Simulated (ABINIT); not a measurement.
Runs of ABINIT 10.8.3 (patched build) on TePd. It takes space group P6_3/mmc (No. 194, hexagonal). Conventional cell: a = 4.152 Å, b = 4.152 Å, c = 5.672 Å, α = 90.00°, β = 90.00°, γ = 120.00°. Around Te (site symmetry -6m2) lie 6 Pd at 2.79 Å. Around Pd (site symmetry -3m) lie 6 Te at 2.79 Å and 2 Pd at 2.84 Å. 

```csv
level,gap on the mesh (eV),pressure (GPa)
PBEsol,none,0.2
BLYP,none,13.0
LDA,none,-2.3
AM05,none,(a)
```

Alike in all rows: task band structure; potentials or basis JTH PAW PBE v2.0; no spin polarisation; cell as given; k mesh 7 × 7 × 5; cutoff (eV) 707; smearing fermi-dirac 0.05 eV.

Estimate the missing entries.

(a) -0.1.

Caveats: the PAW data sets were made with another functional, which shifts forces and pressure a little; spin-orbit coupling is left out, which moves the levels of the heavy elements.

A k mesh can miss the band edges, and the runs leave out spin-orbit coupling on Pd, Te.

A gap of «none» marks a metal or a gap under the smearing width.

Wall times with 4 atoms in the input: LDA band structure, 7.5 min; PBEsol band structure, 7.7 min; BLYP band structure, 8.5 min; AM05 band structure, 8.7 min. They ran on one thread of Arm Neoverse V1. This isn't a like-for-like benchmark. The hosts were shared, so the times are rough.
